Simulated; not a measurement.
HgI2:

```
Hg I
1.0
     2.36680   -3.70415    0.00000
     2.36680    3.70415    0.00000
     0.00000    0.00000   13.94300
Hg I
2 4
Direct
  0.34140 0.65860 0.50390
  0.65860 0.34140 0.00390
  0.59310 0.40690 0.37110
  0.40690 0.59310 0.87110
  0.08940 0.91060 0.63680
  0.91060 0.08940 0.13680
```

Base run:

- Program: an electronic-structure code
- Functional: PBE0
- Potentials or basis: built-in PAW
- Cutoff: 420 eV
- Density cutoff: 1680 eV
- k mesh: 6 × 6 × 2
- Occupations: fermi-dirac, width 0.05 eV
- Spin: no spin polarisation

Its results: band gap on the k mesh 3.67 eV, indirect (least direct gap 3.92 eV); largest force 0.044 eV/Å.

**Question.** The run is repeated on the same cell with these changes: functional from PBE0 to HSE06. What comes out?

**Answer.** Band gap on the k mesh 2.97 eV, indirect (least direct gap 3.21 eV); largest force 0.049 eV/Å.

Caveats: spin-orbit coupling is left out, which moves the levels of the heavy elements; the PAW data sets come from PBE, with cores solved anew for the run's functional, which leaves a small shift of forces and pressure.

Not every run made on this cell is shown here.

Wall times with 6 atoms in the input: HSE06 band structure, 4.3 min; PBE0 band structure, 5 min. They ran on one NVIDIA H100 GPU, with 2 threads of AMD EPYC 7R13 (Zen 3). This isn't a like-for-like benchmark. The hosts were shared with other jobs. The program was a development build.
